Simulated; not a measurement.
A calculation with the program of TiNi (native input, structure typed inline):

The input input.yaml:

```yaml
crystal:
  lattice:
    - [2.735803, 0.0, 0.0]
    - [0.0, 2.735803, 0.0]
    - [0.0, 0.0, 3.58141]
  atoms:
    - { symbol: Ni, position: [0.996422, 0.992353, 0.003142], spin: 1.0 }
    - { symbol: Ti, position: [0.512605, 0.501562, 0.494891], spin: -1.0 }
hamiltonian:
  xc: lda
  pseudopotentials: { kind: paw }
  hubbard:
    sites:
      - { species: Ni, l: d, u_eff: 1.0 }
      - { species: Ti, l: d, u_eff: 6.2 }
    projectors: atomic
    double_counting: fll
magnetization:
  spin_polarized: true
kpoints:
  mp_grid: { grid: [7, 7, 6] }
scf:
  occupations: { method: gaussian, width: 0.01 }
output:
  forces: true
  stress: true
  eigenvalues: true
  xc_energy_on_converged_density: [pbe, pbesol, rpbe, revpbe, blyp, r2scan]
```

Potentials or basis: built-in PAW.

Command:

```console
$ dft run input.yaml --threads 2 --pin off --max-ram 5120MiB --backend cpu --events-out ev --progress --plain --runs-dir out
```

The cell isn't the ideal one: atoms moved at random, drawn with an rms of 0.05 Å.

The cell comes from a database or a generator and needn't be the stable form of this composition.

Task: Write the same calculation in another form: ASE script, structure from a P1 CIF.

Result: As run:

The input run.py:

```python
import json

import ase.io
import numpy as np

import dft as az

atoms = ase.io.read("TiNi.cif")
atoms.info.pop("occupancy", None)
atoms.set_initial_magnetic_moments([1.0, -1.0])

calculation = (
    az.Crystal.from_ase(atoms)
    .calculation()
    .kpoints(7, 7, 6)
    .functional("lda")
    .pseudopotentials(kind="paw")
    .hubbard(projectors="atomic", double_counting="fll")
    .hubbard("Ni", "d", u_eff=1.0)
    .hubbard("Ti", "d", u_eff=6.2)
    .spin("collinear")
    .occupations(method="gaussian", width=0.01)
    .density()
    .potential()
    .output_files(volumetric_format="npy")
    .electron_localization_function()
    .xc_energy_on_converged_density(("pbe", "pbesol", "rpbe", "revpbe", "blyp", "r2scan"))
    .forces()
    .stress()
    .band_table(publish=True)
)
outcome = calculation.run(threads=2, events_out="events.jsonl")

report = outcome.report
for line in open("events.jsonl"):
    event = json.loads(line)
    if event["event"] == "scf_iter":
        d = event["data"]
        print(f"SCF {d['iter']:3d}  HF = {d['harris_foulkes_ev']:.6f} eV  dr2 = {d['dr2_ev']:.2e} eV")
    elif event["event"] in ("relax_step", "md_step"):
        d = event["data"]
        print(f"{event['event']} {d['step']:3d}  E = {d['lagrangian_ev']:.6f} eV")
np.set_printoptions(precision=5, suppress=True, linewidth=110)
print("converged:", report["converged"], "after", report["n_iterations"], "iterations")
print(f"free energy {report['free_energy_ev']:.6f} eV, Fermi level {report['fermi_energy_ev']:.4f} eV")
for key in ("band_edges_ev", "magnetization_mub", "site_moments_mub", "site_moments_nc_mub", "forces_ev_ang",
                "stress_gpa", "kpoints_frac", "eigenvalues_ev"):
    if report.get(key) is not None:
        print(key, np.array(report[key]), sep="\n")
```

File TiNi.cif:

```cif
data_TiNi
_cell_length_a 2.73580300
_cell_length_b 2.73580300
_cell_length_c 3.58141000
_cell_angle_alpha 90.00000000
_cell_angle_beta 90.00000000
_cell_angle_gamma 90.00000000
_space_group_name_H-M_alt 'P1'
_space_group_name_Hall 'P 1'
_space_group_IT_number 1
loop_
_space_group_symop_operation_xyz
'x,y,z'
loop_
_atom_site_label
_atom_site_type_symbol
_atom_site_symmetry_multiplicity
_atom_site_Wyckoff_symbol
_atom_site_fract_x
_atom_site_fract_y
_atom_site_fract_z
_atom_site_occupancy
Ni1 Ni 1 a -0.0035780000 -0.0076470000 0.0031420000 1
Ti1 Ti 1 a 0.5126050000 0.5015620000 0.4948910000 1
```

Potentials or basis: built-in PAW.

Command:

```console
$ python run.py
```

Both were run:

|  | native input, structure typed inline | ASE script, structure from a P1 CIF |
| --- | --- | --- |
| Pressure | 11.5 GPa | 11.5 GPa |
| Largest force | 0.277 eV/Å | 0.277 eV/Å |
| Band gap on the k mesh | 0.08 eV | 0.08 eV |
| Net moment | -2.01 μB per cell | -2.01 μB per cell |
| Absolute moment | 2.44 μB per cell | 2.44 μB per cell |
| Site moments | Ni +0.15; Ti -1.58 μB | Ni +0.15; Ti -1.58 μB |

Keys that steer only the numerical path or the files written may differ.

Caveat: the magnetic or orbital state may not be the lowest; odd divisions of the mesh miss points on the zone boundary, where band edges often lie, so the gap on the mesh can be too wide; the U is typed as a test and isn't derived for this compound; the starting moments weren't kept.

Cost: of two timed runs behind this (inputs of 2 atoms), the shorter needed 50 s of wall time and the longer 55 s, on 2 threads of Arm Neoverse V1. The hosts were shared, and the program was a development build.
